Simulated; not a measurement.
**ThCo5: input and output of an SCF run**

System: ThCo5, an experimental structure (space group P6/mmm); the cell holds 6 atoms. Source: COD entry 1524305, which need not be the ambient phase.

These are results of an electronic-structure code, DFT, PBE, PAW, plane waves, scalar-relativistic, not measurements.

Input:

```yaml
crystal:
  lattice:
    - [4.99899957, 0.0, 0.0]
    - [-2.49949978, 4.32926062, 0.0]
    - [0.0, 0.0, 4.0015]
  atoms:
    - { symbol: Co, position: [0.5, 0.0, 0.5], spin: 3.0 }
    - { symbol: Co, position: [0.5, 0.5, 0.5], spin: 3.0 }
    - { symbol: Co, position: [0.0, 0.5, 0.5], spin: 3.0 }
    - { symbol: Co, position: [0.33333333, 0.66666667, 0.0], spin: 3.0 }
    - { symbol: Co, position: [0.66666667, 0.33333333, 0.0], spin: 3.0 }
    - { symbol: Th, position: [0.0, 0.0, 0.0] }
magnetization:
  spin_polarized: true
hamiltonian:
  xc: pbe
  pseudopotentials: { kind: paw }
basis:
  ecutwfc: 420
kpoints:
  mp_grid: { grid: [6, 6, 6] }
scf:
  occupations: { method: fermi_dirac, width: 0.05 }
output:
  forces: true
  stress: true
```

Launched as:
```sh
dft run input.yaml --threads 2 --pin off --max-ram 5120MiB --backend cpu --events-out ev --progress --plain --runs-dir out
```

Program output, abridged:

```
Pseudopotentials: kind: paw
Pseudopotential: Co, paw, valence charge 17, recommended cutoff 420 eV (normal), Co.paw
Pseudopotential: Th, paw, valence charge 12, recommended cutoff 420 eV (normal), Th.paw
Functional definition: PBE
Crystal: 6 atoms, lattice volume = 86.600 Å³
Basis set: ecut = 420 eV, 1687 PW (Γ), exchange–correlation on 72×72×54 points (8 copies of the dense FFT grid, shifted against one another)
Bands: 68, of which v1, the nominal top of the filled ones, is band 49 counted from 1 (48 counted from 0)
Symmetry: 24 space group operations
Space group: P6/mmm (ITA 191), of the structure as read, at distance tolerance 4.4e-5 Å
Magnetic group: BNS 191.233 (UNI 1463), of the structure as read, at distance tolerance 4.4e-5 Å
k-points: 28 of 216
Non-local potential: Co, projectors of the file, l = 0: 3, l = 1: 2, l = 2: 3, l = 3: 1
Non-local potential: Th, projectors of the file, l = 0: 3, l = 1: 2, l = 2: 2, l = 3: 3
Initial density: superposition of atomic densities (chi_scale 0.1, normalization cell, long waves kept (reshape's long-wave potential 0.00 eV rms))
Starting moments: Σ|m| = 15 μB on 5 of 6 sites
Initial wavefunctions: pseudopotential atomic-orbital guess
Functional: x = pbe(κ = 0.804, μ = 0.2195149727645171), c = pbe(β = 0.06672455060314922)
SCF iter   1: F=—  HF=-38867.749481 eV  |F-HF|=—  |Δ(HF+E_count)|=         —  Δρ=1.99e-1 (↑1.99e-1 ↓5.56e-2)  dr2=1.48e1  dr2_m=1.16e1  M=7.856 μB ∫|m|=9.041 μB  β_m=0.30  ethr=3.10e-3  ⟨swp⟩=5.5  Hψ=11482  notcnv=0  defer=9
Mixer restart at iter 1: flushing history
preconditioner: auto → Kerker (q_TF=auto, 2.780 Å⁻¹)  [metal: Δε(μ)=0.004 eV  Ē_g=7.506 eV  σ=0.050 eV  W_gap=0.02  n_scr=26 (ndim 8)  ℏωp=29.6 eV  f_vac=0.000  D(μ)=8.02/eV (n_scr^D=94)]
spin=Collinear: Kerker preconditioning applied to the charge; magnetization (m = ρ↑ − ρ↓) channel mixes plain (no charge-response kernel on spin).
SCF iter   2: F=—  HF=-38862.094387 eV  |F-HF|=—  |Δ(HF+E_count)|=    5.66e0  Δρ=9.41e-2 (↑9.41e-2 ↓7.90e-2)  dr2=5.70e-1  dr2_m=5.85e0  M=7.613 μB ∫|m|=8.931 μB  β_m=0.45  ethr=3.10e-3  ⟨swp⟩=2.5  Hψ=7099  notcnv=0  defer=450
SCF iter   3: F=—  HF=-38864.100250 eV  |F-HF|=—  |Δ(HF+E_count)|=    2.01e0  Δρ=4.71e-2 (↑4.61e-2 ↓4.71e-2)  dr2=3.41e-1  dr2_m=1.70e0  M=7.083 μB ∫|m|=8.480 μB  β_m=0.62  ethr=5.88e-4  ⟨swp⟩=2.1  Hψ=6370  notcnv=0  defer=431
SCF iter   4: F=—  HF=-38865.471824 eV  |F-HF|=—  |Δ(HF+E_count)|=    1.37e0  Δρ=3.29e-2 (↑1.09e-2 ↓3.29e-2)  dr2=1.77e0  dr2_m=1.16e-1  M=6.188 μB ∫|m|=7.769 μB  β_m=0.81  ethr=3.51e-4  ⟨swp⟩=2.1  Hψ=6204  notcnv=0  defer=442
SCF iter   5: F=—  HF=-38864.902364 eV  |F-HF|=—  |Δ(HF+E_count)|=   5.69e-1  Δρ=3.78e-2 (↑8.95e-3 ↓3.78e-2)  dr2=9.22e-1  dr2_m=2.12e-1  M=6.010 μB ∫|m|=7.597 μB  β_m=0.91  ethr=3.51e-4  ⟨swp⟩=3.3  Hψ=7836  notcnv=0  defer=449
SCF iter   6: F=—  HF=-38865.186290 eV  |F-HF|=—  |Δ(HF+E_count)|=   2.84e-1  Δρ=1.13e-2 (↑3.45e-3 ↓1.13e-2)  dr2=8.56e-2  dr2_m=1.60e-2  M=6.133 μB ∫|m|=7.758 μB  β_m=0.95  ethr=3.51e-4  ⟨swp⟩=2.2  Hψ=6260  notcnv=0  defer=426
SCF iter   7: F=—  HF=-38865.265108 eV  |F-HF|=—  |Δ(HF+E_count)|=   7.88e-2  Δρ=4.95e-3 (↑3.96e-3 ↓4.95e-3)  dr2=4.06e-2  dr2_m=7.68e-4  M=6.212 μB ∫|m|=7.858 μB  β_m=0.67  ethr=8.82e-5  ⟨swp⟩=2.0  Hψ=7234  notcnv=0  defer=426
SCF iter   8: F=—  HF=-38865.262416 eV  |F-HF|=—  |Δ(HF+E_count)|=   2.69e-3  Δρ=1.66e-3 (↑1.56e-3 ↓1.66e-3)  dr2=5.32e-3  dr2_m=1.14e-4  M=6.235 μB ∫|m|=7.885 μB  β_m=0.84  ethr=4.18e-5  ⟨swp⟩=2.2  Hψ=4962  notcnv=0  defer=419
SCF iter   9: F=—  HF=-38865.262859 eV  |F-HF|=—  |Δ(HF+E_count)|=   4.43e-4  Δρ=5.24e-4 (↑4.00e-4 ↓5.24e-4)  dr2=3.84e-4  dr2_m=6.84e-5  M=6.243 μB ∫|m|=7.896 μB  β_m=0.92  ethr=5.48e-6  ⟨swp⟩=2.1  Hψ=5636  notcnv=0  defer=421
SCF iter  10: F=—  HF=-38865.262808 eV  |F-HF|=—  |Δ(HF+E_count)|=   5.15e-5  Δρ=3.59e-4 (↑1.06e-4 ↓3.59e-4)  dr2=1.57e-4  dr2_m=1.60e-5  M=6.241 μB ∫|m|=7.898 μB  β_m=0.96  ethr=3.96e-7  ⟨swp⟩=2.0  Hψ=5445  notcnv=0  defer=421
SCF iter  11: F=—  HF=-38865.262810 eV  |F-HF|=—  |Δ(HF+E_count)|=   2.03e-6  Δρ=1.04e-4 (↑3.47e-5 ↓1.04e-4)  dr2=1.84e-5  dr2_m=1.18e-6  M=6.241 μB ∫|m|=7.898 μB  β_m=0.98  ethr=1.62e-7  ⟨swp⟩=1.9  Hψ=4285  notcnv=0  defer=421
SCF iter  12: F=—  HF=-38865.262812 eV  |F-HF|=—  |Δ(HF+E_count)|=   2.91e-6  Δρ=8.89e-5 (↑2.01e-5 ↓8.89e-5)  dr2=7.64e-6  dr2_m=1.02e-6  M=6.241 μB ∫|m|=7.898 μB  β_m=0.99  ethr=1.90e-8  ⟨swp⟩=2.0  Hψ=5314  notcnv=0  defer=419
SCF iter  13: F=—  HF=-38865.262813 eV  |F-HF|=—  |Δ(HF+E_count)|=   3.60e-7  Δρ=4.27e-5 (↑1.98e-5 ↓4.27e-5)  dr2=2.33e-6  dr2_m=1.61e-7  M=6.241 μB ∫|m|=7.898 μB  β_m=0.92  ethr=7.87e-9  ⟨swp⟩=1.8  Hψ=4202  notcnv=0  defer=419
SCF iter  14: F=—  HF=-38865.262813 eV  |F-HF|=—  |Δ(HF+E_count)|=   1.52e-7  Δρ=1.70e-5 (↑1.07e-5 ↓1.70e-5)  dr2=5.00e-7  dr2_m=1.12e-8  M=6.241 μB ∫|m|=7.898 μB  β_m=0.83  ethr=2.40e-9  ⟨swp⟩=2.0  Hψ=5105  notcnv=0  defer=419
SCF iter  15: F=—  HF=-38865.262813 eV  |F-HF|=—  |Δ(HF+E_count)|=   9.10e-9  Δρ=2.62e-6 (↑1.53e-6 ↓2.62e-6)  dr2=8.58e-9  dr2_m=8.87e-10  M=6.241 μB ∫|m|=7.898 μB  β_m=0.92  ethr=5.15e-10  ⟨swp⟩=2.0  Hψ=4949  notcnv=0  defer=419
SCF iter  16: F=—  HF=-38865.262813 eV  |F-HF|=—  |Δ(HF+E_count)|=   6.50e-9  Δρ=1.14e-5 (↑2.51e-6 ↓1.14e-5)  dr2=1.48e-7  dr2_m=1.58e-8  M=6.241 μB ∫|m|=7.898 μB  β_m=0.96  ethr=8.84e-12  ⟨swp⟩=2.0  Hψ=5438  notcnv=0  defer=419
SCF iter  17: F=-38865.262813 eV  HF=-38865.262813 eV  |F-HF|=4.10e-8  |Δ(HF+E_count)|=   3.14e-9  Δρ=6.31e-6 (↑1.33e-6 ↓6.31e-6)  dr2=4.56e-8  dr2_m=5.01e-9  M=6.241 μB ∫|m|=7.898 μB  ethr=8.84e-12  ⟨swp⟩=1.0  Hψ=7844  notcnv=0
SCF 1 converged in 17 iterations: F = -38865.262813 eV  dr2 = 4.56e-8
  greatest PAW one-centre occupation: 1.001 electrons in one spin orbital (limit 2), on the Co atom at site 4 (counted from 0), in its partial waves of l = 1
SCF converged after 17 iterations
Magnetization: 6.2414 μB (51.6207 up, 45.3793 down)
Absolute magnetization: 7.8989 μB (∫|ρ↑−ρ↓|, with the PAW one-centre terms)
Spin contamination: 0.3013 ħ² per cell (⟨S²⟩ above its minimum at these occupations)
Per-site moments (μB) at R_I (Å): [(1.4572, 1.0175), (1.4572, 1.0175), (1.4572, 1.0175), (1.3391, 1.0175), (1.3391, 1.0175), (-0.2101, 1.1905)]
Free energy (F): -38865.262813 eV
Harris-Foulkes:  -38865.262813 eV  (|F-HF|=4.10e-8)
Internal energy: -38865.185732 eV  (E = F + TS)
E sigma→0 (E₀):  -38865.224272 eV
Entropy (-TS):   -0.077081 eV (-12.847 meV/atom)
Fermi energy:    17.367918 eV
--- Per-component energies (eV) ---
  E_band       = -1297.671963
  E_kinetic    = 2498.773889
  E_local      = -17685.112454  (includes V_loc(G=0)·N_el)
  E_nonlocal   = 2430.856462
  E_hartree    = 7578.856443
  E_xc         = -1183.795660
  E_vxc        = -1203.262509  (∫ρ·V_xc dr)
  E_paw        = -19627.835799  (= ΣΔE_a)
  E_vpaw       = -2496.638055  (= ΣTr[D̂ρ^β])
  E_aug_tail   = 0.000362  (compensation charges beyond the density's cutoff)
  E_ewald      = -12876.928975
  E_smearing   = -0.077081  (= −TS)
  E_closure    = -0.000000  (closes the sum)
  Σ components = -38865.262813   (vs F -38865.262813, Δ=0.00e0)
--- Forces (eV/Å), atoms counted from 1 ---
  atom   1  Co     0.00000000     0.00000000    -0.00000000
  atom   2  Co    -0.00000000     0.00000000    -0.00000000
  atom   3  Co     0.00000000     0.00000000     0.00000000
  atom   4  Co     0.00000000     0.00000000    -0.00000000
  atom   5  Co    -0.00000000    -0.00000000     0.00000000
  atom   6  Th     0.00000000     0.00000000    -0.00000000
  max |Σ_I F_I| component: 9.25e-18 eV/Å
--- Stress (GPa, compression-positive) ---
       -3.084730      -0.000000      -0.000000
       -0.000000      -3.084730      -0.000000
       -0.000000      -0.000000      -1.654153
  P = ⅓ Tr σ = -2.6079 GPa (-26.079 kbar)
```

Among 14 converged runs of this cell from various starts and settings, this end is the lowest found. Sign patterns typed on Co1 Co2 Co3 Co4 Co5: +++++, +++--, ++++-, +---+, +0000; other orders that fit weren't typed.

The run took 25 s on 2 threads of Arm Neoverse V1 (shared host), peak memory 0.58 GiB.
